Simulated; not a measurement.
## Pressure against volume: HgSe

```
Hg Se
1.0
     0.00000    2.90461    2.90461
     2.90461    0.00000    2.90461
     2.90461    2.90461    0.00000
Hg Se
1 1
Cartesian
  0.0000 0.0000 0.0000
  2.9046 2.9046 2.9046
```

The cell is the one relaxed in the Materials Project (mp-957), not relaxed further here; entries there can be hypothetical.

No spin–orbit coupling, which matters for the heavy atoms here.

All numbers are computed: DFT, PBEsol, all-electron LAPW, scalar-relativistic; DFT, PBEsol, PAW with the program's default frozen-core files, scalar-relativistic.

For LAPW: a Γ-centred 10×10×10 k mesh, Fermi–Dirac smearing of 0.03 eV, basis error target 0.25 meV/atom, no spin polarisation. PAW takes a cutoff of 420 eV at this cell (files made with PBE, cores remade for this functional). The runs share mesh, smearing and spin set-up. Plane-wave (PAW) pressures include the program's estimate of the Pulay term.

The cell above is scaled evenly, with fractional coordinates and shape held.

| V/V(cell) | V (Å³/atom) | P, LAPW (GPa) | P, PAW (GPa) | free energy over the lowest listed, PAW (meV/atom) |
| --- | --- | --- | --- | --- |
| 0.9600 | 23.525 | -2.28 | -2.28 | 0.0 |
| 0.9800 | 24.015 | -3.45 | -3.44 | 8.8 |
| 1.0000 | 24.506 | -4.46 | -4.45 | 20.9 |
| 1.0200 | 24.996 | -5.34 | -5.33 | 35.9 |
| 1.0400 | 25.486 | -6.10 | -6.09 | 53.4 |

Time and hardware: 10 timed runs behind this (inputs of 2 atoms) took 7.1 to 55 s of wall time each (median 27 s), on one thread (processor not recorded). The program was a development build.
